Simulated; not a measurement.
# AlP: the band gap up the ladder of functionals

An exercise on one series of results from a longer session: the logs are not shown, and one member is left open.

Code: an electronic-structure code. PAW datasets, plane waves. Spin-unpolarised throughout; all numbers are computed.

**The structure to begin with**

The cell was relaxed beforehand with r2SCAN.

The symmetry is P6_3mc (No. 186, hexagonal); conventional cell a = 3.867 Å, c = 6.352 Å, 20.56 Å³ an atom. Near Al stand 4 P at 2.37–2.38 Å; near P stand 4 Al at 2.37–2.38 Å.

The structure in full:

```
Al P
1.0
     3.86663    0.00000    0.00000
    -1.93331    3.34860    0.00000
     0.00000    0.00000    6.35185
Al P
2 2
Direct
  0.33333 0.66667 0.00016
  0.66667 0.33333 0.50016
  0.33333 0.66667 0.37484
  0.66667 0.33333 0.87484
```

Set-up of the first run:

Input file input.yaml:

```yaml
crystal:
  lattice:
    - [3.8666282897, 0.0, 0.0]
    - [-1.9333141449, 3.3485983259, 0.0]
    - [0.0, 0.0, 6.351850228]
  atoms:
    - { symbol: Al, position: [0.3333333333, 0.6666666667, 0.0001592628] }
    - { symbol: Al, position: [0.6666666667, 0.3333333333, 0.5001592628] }
    - { symbol: P, position: [0.3333333333, 0.6666666667, 0.3748407372] }
    - { symbol: P, position: [0.6666666667, 0.3333333333, 0.8748407372] }
kpoints:
  mp_grid: { grid: [12, 12, 4] }
  band_path:
    path:
      - [[0.0, 0.0, 0.0], [0.5, -2.934210825625e-18, -3.037718135378e-19], [0.3333333333333, 0.3333333333333, -2.025145423568e-19], [0.0, 0.0, 0.0], [7.746715981556e-36, -2.47789528229e-36, 0.5], [0.5, -2.906056914586e-18, 0.5], [0.3333333333333, 0.3333333333333, 0.5], [7.746715981556e-36, -2.47789528229e-36, 0.5]]
      - [[0.5, -2.906056914586e-18, 0.5], [0.5, -2.934210825625e-18, -3.037718135378e-19]]
      - [[0.3333333333333, 0.3333333333333, 0.5], [0.3333333333333, 0.3333333333333, -2.025145423568e-19]]
    npoints: 10
hamiltonian:
  xc: pbe
scf:
  occupations: { method: fermi_dirac, width: 0.02 }
  n_extra_bands: 5
output:
  forces: true
  stress: true
  eigenvalues: true
```

Run with:

```
dft run input.yaml --threads 2 --pin off --max-ram 2211MiB --backend cpu --events-out ev --progress --plain --runs-dir out
```

Among the steps run: PBE bands along the symmetry lines; r2SCAN at the same geometry; HSE06 at the same geometry; Single point with PBE0; LDA; Quasiparticle levels, G0W0@PBE; G0W0 on PBE; Single point with DDH-PBE0; Single point with r2SCANh; LC-ωPBE at the same geometry.

One table of the session follows, with a row left open; its other results are not shown here.

| level | gap (eV) |
| --- | --- |
| PBE | 1.95 |
| r2SCAN | ? |
| HSE06 | 2.67 |
| PBE0 | 3.35 |
| LDA | 1.81 |
| G0W0@PBE (245 empty bands) | 2.72 |
| G0W0@PBE (609 empty bands) | 2.81 |
| DDH-PBE0 | 2.63 |
| r2SCANh | 2.79 |
| LC-ωPBE | 7.15 |

**Question.** Estimate the row for r2SCAN.

As computed: gap (eV): 2.30. In the column «gap (eV)» it lies between PBE (1.95) and DDH-PBE0 (2.63).

Meshes: PBE 12×12×4, r2SCAN 12×12×4, HSE06 6×6×4, PBE0 6×6×4, LDA 12×12×4, DDH-PBE0 6×6×4, r2SCANh 6×6×4, LC-ωPBE 6×6×4.

PBE reaches 69 % of the G0W0@PBE value, and r2SCAN 82 %. PBE0 lies 0.69 eV above HSE06, which differs from it by screening the long-range exchange. No extrapolation in bands, cutoff or mesh was made for G0W0.

Caveats from the session: Warnings in the runs' records: stress scf threshold loose, stress exchange threshold loose.

Timing: 10 timed runs behind this (inputs of 4 atoms) took 2.2 s to 7.2 min of wall time each (median 47 s), on 2 threads of AMD EPYC 9R45 (Zen 5). Of these: LDA single point, 2.2 s; PBE band structure, 2.7 s; r2SCAN single point, 4.3 s; HSE06 single point, 49 s; PBE0 single point, 49 s; r2SCANh single point, 60 s. This isn't a like-for-like benchmark. The hosts were shared, so the times are rough. The program was a development build.
